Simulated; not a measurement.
**MnSe (Fm-3m): magnetic orders compared**

The task here is to estimate one member of a computed series from the others.

The COD entry's cell or inner coordinates are ideal or old and differ from later refinements, so a difference from it is no clean test against experiment.

Computed with an electronic-structure code (DFT r²SCAN, scalar-relativistic, plane waves, PAW, unless a step's input says otherwise).

### Starting point

Symmetry: Fm-3m, No. 225, cubic system. The conventional cell has a = 5.470 Å, b = 5.470 Å, c = 5.470 Å, α = 90.00°, β = 90.00°, γ = 90.00°. Mn (site symmetry m-3m) has 6 Se at 2.73 Å as nearest neighbours. Around Se (site symmetry m-3m) lie 6 Mn at 2.73 Å.

As a file:

```cif
data_structure
_symmetry_space_group_name_H-M 'P 1'
_symmetry_Int_Tables_number 1
_cell_length_a 3.8676
_cell_length_b 3.8676
_cell_length_c 3.8676
_cell_angle_alpha 60.000
_cell_angle_beta 60.000
_cell_angle_gamma 60.000
_cell_volume 40.91
loop_
_atom_site_label
_atom_site_type_symbol
_atom_site_fract_x
_atom_site_fract_y
_atom_site_fract_z
_atom_site_occupancy
Mn1 Mn 0.00000 0.00000 0.00000 1
Se1 Se 0.50000 0.50000 0.50000 1
```

This cell comes from an earlier session at r²SCAN: 20.453 Å³/atom at 0.04 GPa, on a 12×12×12 mesh.

The first run:

input.yaml reads:

```yaml
crystal:
  lattice:
    - [0.0, 2.7347790797, -2.7347790797]
    - [0.0, 2.7347790797, 2.7347790797]
    - [5.4695581594, 0.0, 0.0]
  atoms:
    - { symbol: Mn, position: [0.0, 0.0, 0.0], spin: 5.0 }
    - { symbol: Se, position: [0.0, 1.0, 0.5] }
    - { symbol: Mn, position: [0.5, 0.5, 0.5], spin: 5.0 }
    - { symbol: Se, position: [0.5, 1.5, 1.0] }
basis:
  ecutwfc: 500
  ecutrho_ratio: 4
kpoints:
  mp_grid: { grid: [8, 8, 6] }
hamiltonian:
  xc: r2scan
scf:
  occupations: { method: gaussian, width: 0.05 }
  lower_state_search: "off"
output:
  forces: true
  stress: true
  eigenvalues: true
  populations: true
magnetization:
  spin_polarized: true
```

Run with:

```console
> dft run input.yaml --threads 4 --pin off --max-ram 10240MiB --backend cpu --events-out ev --progress --plain --runs-dir out
```

Among the steps run: Ferromagnetic, larger cell; Antiferromagnetic, propagation vector (1, 0, 0); Antiferromagnetic, propagation vector (1/2, 1/2, -1/2); No spin polarisation.

One of the session's tables, all rows but one given; the rest of the session is left out.

| order | above the lowest (meV/atom) | largest moment (μB) | pressure (GPa) | gap on the mesh (eV) |
| --- | --- | --- | --- | --- |
| ferromagnetic | ? | ? | ? | ? |
| antiferromagnetic, propagation vector (1, 0, 0) | 34.1 | 4.50 | -0.7 | 0.36 |
| antiferromagnetic, propagation vector (1/2, 1/2, -1/2) | 0.0 | 4.40 | -1.8 | 1.58 |
| no spin polarisation | 1879.2 | 0.00 | -17.5 | 0.00 |

**Question.** Estimate the row for ferromagnetic.

As computed: above the lowest (meV/atom): 43.9; largest moment (μB): 4.53; pressure (GPa): 0.0; gap on the mesh (eV): 0.02. In the column «above the lowest (meV/atom)» it lies between antiferromagnetic, propagation vector (1, 0, 0) (34.1) and no spin polarisation (1879.2).

The first row is the run of the earlier session that started with parallel moments (-4691.9174 eV/atom).

Caveats from the session: Only these orders were tried, at zero temperature; the one found in experiment may not be among them. Warnings in the runs' records: stability check not made.

Wall time of the runs, where recorded: r2SCAN single point (6 runs, 2 to 4 atoms), 2.4 to 34 s each; r2SCAN cell relaxation (4 atoms), 61 s. They ran on 4 threads of Arm Neoverse V1. This isn't a like-for-like benchmark. The hosts were shared, and the program was a development build.
